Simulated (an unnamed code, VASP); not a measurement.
# Two plane-wave programs on TiO

The input run.py:

```python
from ase.calculators.vasp import Vasp
from ase.io import read

atoms = read('TiO.xyz')
calc = Vasp(
    directory='calc',
    xc='rpbe',
    pp='PBE',
    setups='recommended',
    pp_version='54',
    prec='Accurate',
    encut=520,
    ediff=1e-06,
    ismear=0,
    sigma=0.1,
    lreal=False,
    lasph=True,
    nelm=80,
    algo='Normal',
    isif=2,
    lwave=False,
    lcharg=False,
    ibrion=2,
    nsw=60,
    ediffg=-0.01,
    kpts=[6, 6, 9],
    gamma=True,
)
atoms.calc = calc

print('energy (eV):', atoms.get_potential_energy())
print('free energy (eV):', atoms.get_potential_energy(force_consistent=True))
print('forces (eV/A):')
print(atoms.get_forces())
print('stress (eV/A^3, Voigt):', atoms.get_stress())
print('Fermi level (eV):', calc.get_fermi_level())
print('cell (A, degrees):', atoms.cell.cellpar())
print('volume (A^3):', atoms.get_volume())
print('scaled positions:')
print(atoms.get_scaled_positions())
```

Contents of TiO.xyz:

```xyz
6
Lattice="4.9890877720 0.0000000000 0.0000000000 -2.4945438860 4.3206767523 0.0000000000 0.0000000000 0.0000000000 2.8733134400" Properties=species:S:1:pos:R:3 pbc="T T T"
Ti    -0.0492946817      0.0452331649      0.0868458987
Ti    -0.0710670608      2.8341435950      1.4209971618
Ti     2.3370408796      1.3207747144      1.4142707350
O     -0.9892138725      1.5083525749      0.0258253412
O      1.8170432284      0.0342413633     -0.0294457161
O      1.6043309767      2.6048496004     -0.0517828548
```

The input input.yaml:

```yaml
crystal:
  lattice:
    - [4.989087772, 0.0, 0.0]
    - [-2.494543886, 4.3206767523, 0.0]
    - [0.0, 0.0, 2.87331344]
  atoms:
    - { symbol: Ti, position: [-0.004646, 0.010469, 0.030225] }
    - { symbol: Ti, position: [0.31373, 0.655949, 0.49455] }
    - { symbol: Ti, position: [0.621274, 0.305687, 0.492209] }
    - { symbol: O, position: [-0.023725, 0.349101, 0.008988] }
    - { symbol: O, position: [0.368166, 0.007925, -0.010248] }
    - { symbol: O, position: [0.623008, 0.60288, -0.018022] }
hamiltonian:
  xc: rpbe
  pseudopotentials: { kind: paw }
kpoints:
  mp_grid: { grid: [6, 6, 9] }
scf:
  occupations: { method: gaussian, width: 0.1 }
output:
  forces: true
  stress: true
  eigenvalues: true
relax:
  f_tol: 0.01
  max_steps: 40
```

Change from the starting cell: atoms moved at random, drawn with an rms of 0.15 Å.

Alike in both runs: task relaxation of the atoms; functional RPBE; k mesh 6 × 6 × 9; occupations gaussian, width 0.1 eV; no spin polarisation.

|  | VASP | unnamed code |
| --- | --- | --- |
| version | VASP 6.6.1 | unnamed code |
| potentials or method | VASP PAW PBE potentials, release 54 (Ti_sv, O) | unnamed-code PAW |
| plane-wave cutoff (eV) | 520 | 420 |
| valence electrons in the cell | 54 | 54 |

VASP gave:

| Property | Result |
| --- | --- |
| gap on the k mesh at the Fermi level, each at its own relaxed structure (eV) | none |
| energy change over the relaxation (meV/atom) | -163 |

**Question.** Estimate the unnamed code's values.

**Answer.** gap on the k mesh at the Fermi level, each at its own relaxed structure (eV): none; energy change over the relaxation (meV/atom): -161.

A gap of «none» marks a metal or a gap that the smearing closes.

Caveats: semilocal functionals often make such compounds metallic where correlation or magnetic order opens a gap, which also shifts bond lengths; the PAW data sets were made with another functional, which shifts forces and pressure a little (VASP); the PAW data sets come from PBE, with cores solved anew for the run's functional, which leaves a small shift of forces and pressure (unnamed code).

Cost of the runs:

|  | VASP | unnamed code |
| --- | --- | --- |
| wall time | not given | 89 s |
| run on | 1 core | 2 threads |
| processor | Intel Xeon 6975P-C (Granite Rapids) | Arm Neoverse V1 |
| launch command | `python run.py` | `dft run input.yaml --threads 2 --pin off --max-ram 5632MiB --backend cpu --events-out ev --progress --plain --runs-dir out` |

Each run was timed once on a host shared with other jobs, which can slow it. The unnamed code's time covers its whole relaxation, of 5 steps. The unnamed code was a development build. These times show the scale of the cost.
